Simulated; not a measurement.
# TiAu (Pmma): a series of runs

One crystal, TiAu, is run at these levels: r2SCAN; tasks: relaxation of cell and atoms.

Everything below comes from runs of the program. Logs are shortened: lines on timing, memory, paths and dates and some standing lists are left out, and cuts for length are marked.

**1. Starting point**

It takes space group Pmma (No. 51, orthorhombic). The conventional cell has a = 4.615 Å, b = 2.955 Å, c = 4.948 Å, α = 90.00°, β = 90.00°, γ = 90.00°. Around Au (site symmetry mm2) lie 8 Ti at 2.83 to 2.90 Å and 4 Au at 2.89 to 2.96 Å. Ti (site symmetry mm2) is surrounded by 8 Au at 2.83 to 2.90 Å and 4 Ti at 2.91 to 2.96 Å.

The cell is a database's computed one.

**2. Relaxation of cell and atoms, r2SCAN, target pressure 5 GPa, at which the enthalpy is minimised**

Input file input.yaml:

```yaml
crystal:
  lattice:
    - [4.61507137, 0.0, 0.0]
    - [0.0, 2.9551944, 0.0]
    - [0.0, 0.0, 4.947513]
  atoms:
    - { symbol: Au, position: [0.75, 0.5, 0.67588952] }
    - { symbol: Au, position: [0.25, 0.5, 0.32411048] }
    - { symbol: Ti, position: [0.75, 0.0, 0.17980949] }
    - { symbol: Ti, position: [0.25, 0.0, 0.82019051] }
hamiltonian:
  xc: r2scan
  pseudopotentials: { kind: paw }
kpoints:
  mp_grid: { grid: [6, 9, 6] }
scf:
  occupations: { method: fermi_dirac, width: 0.05 }
output:
  forces: true
  stress: true
  eigenvalues: true
relax:
  f_tol: 0.01
  max_steps: 40
  cell: { stress_tol: 0.05, p_target: 5.0 }
```

Potentials or basis: built-in PAW.

Launch:

```console
> dft run input.yaml --threads 2 --pin off --max-ram 5632MiB --backend cpu --events-out ev --progress --plain --runs-dir out
```

What it wrote:

```text
Warning: RAYON_NUM_THREADS=2 ignored (pool sized by the plan → 2); use --threads N
Engine: dft, x86_64-unknown-linux-gnu
Pseudopotentials: kind: paw
Pseudopotential: Au, paw, valence charge 19, recommended cutoff 500 eV (meta_gga), Au.paw
Pseudopotential: Ti, paw, valence charge 12, recommended cutoff 500 eV (meta_gga), Ti.paw
Functional definition: r2SCAN
  parameter k0 = 0.174
  parameter k1 = 0.065
  parameter a1 = 4.9479
  exchange = r2scan_x(k0 = k0, k1 = k1, a1 = a1)
  correlation = r2scan_c
Crystal: 4 atoms, lattice volume = 67.476 Å³
Basis set: ecut = 500 eV, 1725 PW (Γ), exchange–correlation on 144×96×160 points (64 copies of the dense FFT grid, shifted against one another)
Bands: 38, of which v1, the nominal top of the filled ones, is band 31 counted from 1 (30 counted from 0)
Symmetry: 8 space group operations
Space group: Pmma (ITA 51), of the structure as read, at distance tolerance 4.1e-5 Å
k-points: 80 of 324
Non-local potential: Au, projectors of the file, l = 0: 3, l = 1: 2, l = 2: 2, l = 3: 1
Non-local potential: Ti, projectors of the file, l = 0: 3, l = 1: 2, l = 2: 3, l = 3: 1
PAW form: soft (Blöchl's): semilocal exchange-correlation on the pseudo side does not see the compensation charge
PAW frozen core: Au, regenerated for the run's functional (the file was generated under x = pbe(κ = 0.804, μ = 0.2195149727645171), c = pbe(β = 0.06672455060314922))
PAW frozen core: Ti, regenerated for the run's functional (the file was generated under x = pbe(κ = 0.804, μ = 0.2195149727645171), c = pbe(β = 0.06672455060314922))
PAW one-centre angular grid: Au, 590 points (default); XC on 160 Gauss nodes
PAW one-centre angular grid: Ti, 590 points (default); XC on 160 Gauss nodes
Initial density: superposition of atomic densities (neutral atoms: chi_scale 0, normalization atom), corrected by the library's trained network
Initial wavefunctions: pseudopotential atomic-orbital guess
Functional: x = r2scan, c = r2scan; τ floored in thin density (d = 2e-4 eV/Å³)
SCF iter   1: F=—  HF=-31337.325476 eV  |F-HF|=—  |Δ(HF+E_count)|=         —  Δρ=2.21e-2  dr2=5.71e-1  dr2_τ=5.75e-2  ethr=1.77e-3  ⟨swp⟩=4.0  Hψ=9274  notcnv=0
preconditioner: auto → Kerker (q_TF=auto, 2.690 Å⁻¹)  [metal: Δε(μ)=0.004 eV  Ē_g=6.287 eV  σ=0.050 eV  W_gap=0.02  n_scr=20 (ndim 8)  ℏωp=24.8 eV  f_vac=0.000  D(μ)=5.74/eV (n_scr^D=68)]
SCF iter   2: F=—  HF=-31337.312663 eV  |F-HF|=—  |Δ(HF+E_count)|=   1.28e-2  Δρ=5.08e-3  dr2=1.32e-2  dr2_τ=1.35e-2  ethr=9.21e-4  ⟨swp⟩=2.1  Hψ=4436  notcnv=0  defer=19
SCF iter   3: F=—  HF=-31337.320482 eV  |F-HF|=—  |Δ(HF+E_count)|=   7.82e-3  Δρ=3.24e-3  dr2=6.88e-3  dr2_τ=4.74e-4  ethr=2.12e-5  ⟨swp⟩=2.2  Hψ=4028  notcnv=0  defer=19
SCF iter   4: F=—  HF=-31337.322902 eV  |F-HF|=—  |Δ(HF+E_count)|=   2.42e-3  Δρ=6.21e-4  dr2=4.21e-4  dr2_τ=2.12e-5  ethr=1.11e-5  ⟨swp⟩=2.8  Hψ=5738  notcnv=0  defer=19
SCF iter   5: F=—  HF=-31337.322994 eV  |F-HF|=—  |Δ(HF+E_count)|=   9.24e-5  Δρ=2.43e-4  dr2=8.14e-5  dr2_τ=2.43e-6  ethr=6.80e-7  ⟨swp⟩=2.5  Hψ=4781  notcnv=0  defer=19
SCF iter   6: F=—  HF=-31337.322999 eV  |F-HF|=—  |Δ(HF+E_count)|=   4.28e-6  Δρ=5.93e-5  dr2=3.61e-6  dr2_τ=1.85e-7  ethr=1.31e-7  ⟨swp⟩=2.2  Hψ=3959  notcnv=0  defer=19
SCF iter   7: F=—  HF=-31337.322999 eV  |F-HF|=—  |Δ(HF+E_count)|=   7.22e-7  Δρ=2.63e-5  dr2=8.51e-7  dr2_τ=3.63e-8  ethr=5.82e-9  ⟨swp⟩=2.0  Hψ=4249  notcnv=0  defer=19
SCF iter   8: F=-31337.322999 eV  HF=-31337.322999 eV  |F-HF|=1.07e-8  |Δ(HF+E_count)|=   2.14e-8  Δρ=4.50e-6  dr2=2.60e-8  dr2_τ=2.17e-9  ethr=1.61e-10  ⟨swp⟩=4.2  Hψ=10992  notcnv=0
SCF 1 converged in 8 iterations: F = -31337.322999 eV  dr2 = 2.60e-8
relax step   1: F+E_penalty+E_count = -31337.32299927 eV  Δ(F+E_penalty+E_count) = +0.000e0 eV  max|allowed force component| = 3.613e-1 eV/Å  Δτ_max = 0.0000 Å  P = -2.465 GPa  Ω = 67.476 Å³  (8 SCF iters, dr2 threshold 1.00e-7 eV, accepted)
Crystal: 4 atoms, lattice volume = 60.925 Å³
Basis set: ecut = 500 eV, 1547 PW (Γ), exchange–correlation on 144×96×160 points (64 copies of the dense FFT grid, shifted against one another)
Initial density: handed on by an earlier stage of this run
Initial wavefunctions: those handed on with the density
iter 1 solved again at ethr=1.98e-3 eV; its pass at ethr=3.10e-3 eV (dr2=1.23e0 eV) is discarded
SCF iter   1: F=—  HF=-31336.351311 eV  |F-HF|=—  |Δ(HF+E_count)|=         —  Δρ=3.34e-2  dr2=1.23e0  dr2_τ=1.93e0  ethr=1.98e-3  ⟨swp⟩=1.0  Hψ=13313  notcnv=0
preconditioner: auto → Kerker (q_TF=auto, 2.736 Å⁻¹)  [metal: Δε(μ)=0.011 eV  Ē_g=6.214 eV  σ=0.050 eV  W_gap=0.05  n_scr=20 (ndim 8)  ℏωp=26.1 eV  f_vac=0.000  D(μ)=4.96/eV (n_scr^D=66)]
SCF iter   2: F=—  HF=-31337.086354 eV  |F-HF|=—  |Δ(HF+E_count)|=   7.35e-1  Δρ=1.14e-2  dr2=7.66e-2  dr2_τ=3.61e-2  ethr=1.98e-3  ⟨swp⟩=2.1  Hψ=4778  notcnv=0
SCF iter   3: F=—  HF=-31337.088358 eV  |F-HF|=—  |Δ(HF+E_count)|=   2.00e-3  Δρ=6.15e-3  dr2=2.86e-2  dr2_τ=1.11e-3  ethr=1.24e-4  ⟨swp⟩=2.0  Hψ=4219  notcnv=0  defer=17
SCF iter   4: F=—  HF=-31337.085759 eV  |F-HF|=—  |Δ(HF+E_count)|=   2.60e-3  Δρ=1.22e-3  dr2=1.16e-3  dr2_τ=8.40e-5  ethr=4.61e-5  ⟨swp⟩=2.0  Hψ=4760  notcnv=0  defer=17
[... 40 lines left out ...]
preconditioner: auto → Kerker (q_TF=auto, 2.710 Å⁻¹)  [metal: Δε(μ)=0.010 eV  Ē_g=6.215 eV  σ=0.050 eV  W_gap=0.05  n_scr=20 (ndim 8)  ℏωp=25.3 eV  f_vac=0.000  D(μ)=5.14/eV (n_scr^D=66)]
SCF iter   2: F=—  HF=-31337.342339 eV  |F-HF|=—  |Δ(HF+E_count)|=   7.02e-4  Δρ=3.05e-4  dr2=4.92e-5  dr2_τ=1.61e-5  ethr=1.08e-6  ⟨swp⟩=2.0  Hψ=4240  notcnv=0
SCF iter   3: F=—  HF=-31337.342353 eV  |F-HF|=—  |Δ(HF+E_count)|=   1.42e-5  Δρ=1.68e-4  dr2=1.97e-5  dr2_τ=8.12e-7  ethr=7.94e-8  ⟨swp⟩=1.7  Hψ=3848  notcnv=0
SCF iter   4: F=—  HF=-31337.342354 eV  |F-HF|=—  |Δ(HF+E_count)|=   8.93e-7  Δρ=4.11e-5  dr2=1.40e-6  dr2_τ=7.31e-8  ethr=3.18e-8  ⟨swp⟩=2.4  Hψ=4695  notcnv=0
SCF iter   5: F=-31337.342354 eV  HF=-31337.342354 eV  |F-HF|=1.75e-9  |Δ(HF+E_count)|=   1.23e-7  Δρ=1.74e-5  dr2=1.60e-7  dr2_τ=1.86e-8  ethr=6.45e-10  ⟨swp⟩=5.2  Hψ=11370  notcnv=0
SCF 5 converged in 5 iterations: F = -31337.342354 eV  dr2 = 1.60e-7
relax step   5: F+E_penalty+E_count = -31337.34235440 eV  Δ(F+E_penalty+E_count) = -3.967e-3 eV  max|allowed force component| = 5.035e-3 eV/Å  Δτ_max = 0.0005 Å  P = +5.007 GPa  Ω = 64.575 Å³  energy of the carried Pulay correction = +1.957e-3 eV  (5 SCF iters, dr2 threshold 4.00e-7 eV, accepted)
Basis set: ecut = 500 eV, 1643 PW (Γ), exchange–correlation on 144×96×144 points (64 copies of the dense FFT grid, shifted against one another)
Initial wavefunctions: pseudopotential atomic-orbital guess (no wavefunctions were taken with the density)
iter 1 solved again at ethr=1.32e-8 eV; its pass at ethr=3.10e-3 eV (dr2=8.17e-6 eV) is discarded
SCF iter   1: F=—  HF=-31337.340730 eV  |F-HF|=—  |Δ(HF+E_count)|=         —  Δρ=1.31e-4  dr2=1.38e-6  dr2_τ=1.31e-5  ethr=1.32e-8  ⟨swp⟩=4.1  Hψ=18487  notcnv=0
preconditioner: auto → Kerker (q_TF=auto, 2.710 Å⁻¹)  [metal: Δε(μ)=0.004 eV  Ē_g=6.209 eV  σ=0.050 eV  W_gap=0.02  n_scr=20 (ndim 8)  ℏωp=25.3 eV  f_vac=0.000  D(μ)=5.16/eV (n_scr^D=66)]
SCF iter   2: F=—  HF=-31337.340733 eV  |F-HF|=—  |Δ(HF+E_count)|=   3.39e-6  Δρ=7.00e-5  dr2=4.93e-7  dr2_τ=5.57e-7  ethr=2.23e-9  ⟨swp⟩=2.0  Hψ=4487  notcnv=0
SCF iter   3: F=—  HF=-31337.340734 eV  |F-HF|=—  |Δ(HF+E_count)|=   9.09e-7  Δρ=7.31e-6  dr2=2.00e-8  dr2_τ=8.94e-9  ethr=7.95e-10  ⟨swp⟩=2.0  Hψ=4511  notcnv=0
SCF iter   4: F=—  HF=-31337.340734 eV  |F-HF|=—  |Δ(HF+E_count)|=   2.36e-8  Δρ=2.81e-6  dr2=6.35e-9  dr2_τ=3.65e-10  ethr=3.22e-11  ⟨swp⟩=2.0  Hψ=4775  notcnv=0
SCF iter   5: F=—  HF=-31337.340734 eV  |F-HF|=—  |Δ(HF+E_count)|=   2.58e-9  Δρ=1.65e-6  dr2=2.49e-9  dr2_τ=3.18e-10  ethr=1.02e-11  ⟨swp⟩=2.0  Hψ=4276  notcnv=0
SCF iter   6: F=—  HF=-31337.340734 eV  |F-HF|=—  |Δ(HF+E_count)|=  9.82e-11  Δρ=5.58e-7  dr2=2.29e-10  dr2_τ=1.52e-11  ethr=4.01e-12  ⟨swp⟩=2.0  Hψ=4509  notcnv=0
SCF iter   7: F=-31337.340734 eV  HF=-31337.340734 eV  |F-HF|=1.46e-11  |Δ(HF+E_count)|=  1.20e-10  Δρ=1.80e-7  dr2=2.32e-11  dr2_τ=8.08e-13  ethr=1.00e-12  ⟨swp⟩=3.2  Hψ=10163  notcnv=0
SCF 6 converged in 7 iterations: F = -31337.340734 eV  dr2 = 2.32e-11
relax step   6: F+E_penalty+E_count = -31337.34073417 eV  Δ(F+E_penalty+E_count) = +1.620e-3 eV  max|allowed force component| = 5.056e-3 eV/Å  Δτ_max = 0.0000 Å  P = +4.985 GPa  Ω = 64.575 Å³  stress off target by 3.60e-2 GPa  SCF on the basis re-selected at this cell (its energy is not comparable with the rows above)  (7 SCF iters)
basis re-selected at this cell: Δ(F+E_penalty+E_count) = +1.620e-3 eV, ΔP = -0.022 GPa vs the last step (what re-selecting the basis moved, of the pressure what is left beyond the Pulay correction that the steps carried, after the strain that the cell walked since its last selection, with what the two solves' SCF thresholds leave and, on support functions, any second-order correction that the steps lacked; it is no measure of the basis error at this ecutwfc). The dense FFT grid was sized anew with the basis: this SCF ran on 36×24×36 points, the steps before it on 36×24×40, so part of this shift can come from that change (see relax.cell in the input reference). This SCF's stress stands 3.60e-2 GPa from its target on what of the cell is left free (relax.cell.stress_tol is 5.00e-2 GPa) and its largest allowed force component is 5.06e-3 eV/Å (relax.f_tol is 1.00e-2 eV/Å): within both
SCF converged after 7 iterations
Free energy (F): -31337.340734 eV
Harris-Foulkes:  -31337.340734 eV  (|F-HF|=1.46e-11)
Internal energy: -31337.299936 eV  (E = F + TS)
E sigma→0 (E₀):  -31337.320335 eV
Entropy (-TS):   -0.040798 eV (-10.199 meV/atom)
Fermi energy:    18.696309 eV
--- Per-component energies (eV) ---
  E_band       = -786.273006
  E_kinetic    = 1756.541078
  E_local      = -5131.087841  (includes V_loc(G=0)·N_el)
  E_nonlocal   = 158.384367
  E_hartree    = 2179.818295
  E_xc         = -626.627321
  E_vxc        = -887.354105  (∫ρ·V_xc dr)
  E_paw        = -21570.943921  (= ΣΔE_a)
  E_vpaw       = -1103.890261  (= ΣTr[D̂ρ^β])
  E_aug_tail   = 0.001660  (compensation charges beyond the density's cutoff)
  E_vtau       = 61.495341  (kinetic-family band-sum trace: ∫τ·v_τ [+ j·A + Jᵃ·Aᵃ] dr)
  E_ewald      = -8102.526692
  E_core_change = -0.859562  (= ΣΔE_core)
  E_smearing   = -0.040798  (= −TS)
  E_closure    = 0.000000  (closes the sum)
  Σ components = -31337.340734   (vs F -31337.340734, Δ=0.00e0)
--- Forces (eV/Å), atoms counted from 1 ---
  atom   1  Au     0.00000000    -0.00000000     0.00310356
  atom   2  Au     0.00000000     0.00000000    -0.00310356
  atom   3  Ti     0.00000000    -0.00000000    -0.00505567
  atom   4  Ti     0.00000000     0.00000000     0.00505567
  max |Σ_I F_I| component: 0.00e0 eV/Å
--- Stress (GPa, compression-positive) ---
        5.020890       0.000000       0.000000
        0.000000       4.969027      -0.000000
        0.000000      -0.000000       4.964028
  P = ⅓ Tr σ = 4.9846 GPa (49.846 kbar)
--- Band table (eV; the first three rows and the last of 80) ---
  k-point 0: bands = ["-90.0768", "-90.0730", "-40.9514", "-40.9350", "-40.9299", "-40.9030", "-40.8685", "-40.8523", "-40.7865", "-40.7776", "-16.2651", "-16.2612", "-16.1528", "-16.0795", "-15.8049", "-15.7782", "9.0554", "11.2518", "11.4695", "11.7219", "11.8118", "13.5903", "13.7336", "13.8922", "14.3339", "14.3444", "14.4954", "15.3424", "17.1274", "17.9085", "18.2691", "18.4959", "18.8294", "20.4457", "21.0288", "21.0294", "21.2672", "21.4183"]
  k-point 1: bands = ["-90.0768", "-90.0730", "-40.9809", "-40.9348", "-40.9313", "-40.8918", "-40.8687", "-40.8322", "-40.7865", "-40.7777", "-16.2641", "-16.2599", "-16.1583", "-16.0810", "-15.8050", "-15.7784", "9.2568", "11.2602", "11.5358", "11.7963", "11.9113", "13.5265", "13.7564", "13.9538", "14.1346", "14.3699", "14.4704", "14.8871", "17.1315", "17.8910", "18.2034", "18.4362", "18.7668", "20.7581", "20.8720", "20.8948", "21.0027", "21.0969"]
  k-point 2: bands = ["-90.0768", "-90.0731", "-41.0094", "-40.9548", "-40.9343", "-40.8692", "-40.8643", "-40.8068", "-40.7864", "-40.7777", "-16.2614", "-16.2571", "-16.1699", "-16.0841", "-15.8052", "-15.7789", "9.7783", "11.1990", "11.6905", "12.0003", "12.1700", "13.2159", "13.6912", "13.8076", "14.0919", "14.1538", "14.4125", "14.4148", "17.1324", "17.8988", "18.0826", "18.3038", "18.6419", "19.8098", "20.6180", "20.7863", "20.9577", "21.4808"]
  k-point 79: bands = ["-90.0698", "-90.0698", "-40.9249", "-40.9249", "-40.9200", "-40.9200", "-40.8667", "-40.8667", "-40.8538", "-40.8538", "-16.2300", "-16.2300", "-16.2086", "-16.2086", "-16.0573", "-16.0573", "11.4242", "11.4242", "11.9103", "11.9103", "12.6961", "12.6961", "12.9583", "12.9583", "14.8433", "14.8433", "16.9109", "16.9109", "18.3439", "18.3439", "19.1437", "19.1437", "19.6119", "19.6119", "20.8229", "20.8229", "20.9529", "20.9529"]
--- Relaxed structure (5 steps of the walk, 4 accepted, 1 SCFs on fresh bases) ---
  F+E_penalty+E_count = -31337.34073417 eV   max|allowed force component| = 5.056e-3 eV/Å   (the final SCF, on the basis selected at the relaxed cell)
  cell:  # Å, volume = 64.5746 Å³
    - [4.623211741458912, 0.0, 0.0]
    - [0.0, 2.853246111864921, 0.0]
    - [0.0, 0.0, 4.895293307401575]
  atoms:
    - { symbol: Au, position: [0.7500000000000001, 0.5, 0.6822795345995676] }
    - { symbol: Au, position: [0.25000000000000006, 0.5, 0.3177204654004325] }
    - { symbol: Ti, position: [0.7500000000000001, 0.0, 0.18887812627836095] }
    - { symbol: Ti, position: [0.25000000000000006, 0.0, 0.811121873721639] }
```

It took 75 s on 2 threads of AMD EPYC 7R43 (Zen 3), shared host; peak memory 0.7 GiB.

Results:

```yaml
Free_energy: -31337.3407 eV
Relaxed_volume: 16.14 Å³/atom
Relaxed_cell: a = 4.623 Å, b = 2.853 Å, c = 4.895 Å, α = 90.00°, β = 90.00°, γ = 90.00°
Space_group_after_relaxing_to_0.05_Å: Pmma (No. 51)
Energy_change_on_relaxing_the_enthalpy_is_what_falls: -4.4 meV/atom
Ionic_steps: 5
Pressure_after_relaxing: 5.0 GPa
Largest_force_after_relaxing: 0.005 eV/Å
Band_gap_on_the_k_mesh: none (metal or under the smearing width)
```

Forces on the atoms (eV/Å):
```
Au   0.000  0.000  0.003
Au   0.000  0.000 -0.003
Ti   0.000  0.000 -0.005
Ti   0.000  0.000  0.005
```

The path:
```tsv
step	energy change (eV)	largest force (eV/Å)	volume (Å³)
1	0.0000	0.3613	67.48
2	-0.0290	0.0657	65.04
3	-0.0154	0.0098	64.45
4	-0.0194	0.0050	64.57
5	-0.0177	0.0051	64.57
```

Final structure:
```cif
data_structure
_symmetry_space_group_name_H-M 'P 1'
_symmetry_Int_Tables_number 1
_cell_length_a 4.6232
_cell_length_b 2.8532
_cell_length_c 4.8953
_cell_angle_alpha 90.000
_cell_angle_beta 90.000
_cell_angle_gamma 90.000
_cell_volume 64.57
loop_
_atom_site_label
_atom_site_type_symbol
_atom_site_fract_x
_atom_site_fract_y
_atom_site_fract_z
_atom_site_occupancy
Au1 Au 0.75000 0.50000 0.68228 1
Au2 Au 0.25000 0.50000 0.31772 1
Ti1 Ti 0.75000 0.00000 0.18888 1
Ti2 Ti 0.25000 0.00000 0.81112 1
```

Caveat: the plane-wave basis is chosen anew once the cell has moved, so the energies of steps on either side of that aren't comparable; the PAW data sets come from PBE, with cores solved anew for the run's functional, which leaves a small shift of forces and pressure. Spin-orbit coupling is left out, which matters for the levels of Au.

**3. Relaxation of cell and atoms, r2SCAN, target pressure 10 GPa, at which the enthalpy is minimised**

Edit input.yaml of step 2 so:

```diff
@@ -24,2 +24,2 @@
   max_steps: 40
-  cell: { stress_tol: 0.05, p_target: 5.0 }
+  cell: { stress_tol: 0.05, p_target: 10.0 }
```

Potentials or basis: built-in PAW.

Launch:

```console
> dft run input.yaml --threads 2 --pin off --max-ram 5632MiB --backend cpu --events-out ev --progress --plain --runs-dir out
```

It took 1.7 min on 2 threads of AMD EPYC 7R43 (Zen 3), shared host; peak memory 0.7 GiB.

It converged, with:

* Free energy: -31337.2619 eV
* Relaxed volume: 15.72 Å³/atom
* Relaxed cell: a = 4.584 Å, b = 2.819 Å, c = 4.865 Å, α = 90.00°, β = 90.00°, γ = 90.00°
* Space group after relaxing (to 0.05 Å): Pmma (No. 51)
* Energy change on relaxing (the enthalpy is what falls): +15.3 meV/atom
* Ionic steps: 9
* Pressure after relaxing: 10.0 GPa
* Band gap on the k mesh: none (metal or under the smearing width)

The path:
```
step  energy change (eV)  largest force (eV/Å)  volume (Å³)
   1              0.0000                0.3613        67.48
   2              0.3672                0.2075        59.79
   3              0.0346                0.0402        63.33
   4              0.0540                0.0124        62.96
   5              0.0585                0.0105        62.88
   6              0.0578                0.0026        62.89
   7              0.0603                0.0025        62.89
   8              0.0611                0.0009        62.87
   9              0.0611                0.0009        62.87
```

Final structure:
```
Au Ti
1.0
     4.58416    0.00000    0.00000
     0.00000    2.81927    0.00000
     0.00000    0.00000    4.86489
Au Ti
2 2
Direct
  0.75000 0.50000 0.68100
  0.25000 0.50000 0.31900
  0.75000 0.00000 0.18627
  0.25000 0.00000 0.81373
```

Levels at points of the mesh, in eV from the Fermi level:
| k point | band 27 | band 28 | band 29 | band 30 | band 31 | band 32 | band 33 | band 34 | band 35 | band 36 |
| --- | --- | --- | --- | --- | --- | --- | --- | --- | --- | --- |
| (0.00, 0.00, 0.00) | -4.24 | -3.44 | -1.63 | -0.81 | -0.46 | -0.22 | 0.12 | 1.79 | 2.42 | 2.43 |
| (0.00, 0.00, -0.50) | -4.36 | -4.32 | -1.64 | -0.84 | -0.71 | -0.50 | -0.16 | 0.76 | 1.86 | 2.04 |
| (-0.50, 0.00, 0.00) | -4.23 | -4.23 | -0.90 | -0.90 | -0.02 | -0.02 | 0.39 | 0.39 | 2.06 | 2.06 |
| (-0.50, 0.00, -0.50) | -4.14 | -4.14 | -3.24 | -3.24 | -0.85 | -0.85 | 0.56 | 0.56 | 1.62 | 1.62 |

Caveat: the plane-wave basis is chosen anew once the cell has moved, so the energies of steps on either side of that aren't comparable; the PAW data sets come from PBE, with cores solved anew for the run's functional, which leaves a small shift of forces and pressure. The run has no spin-orbit coupling, so splittings on Au are missing.
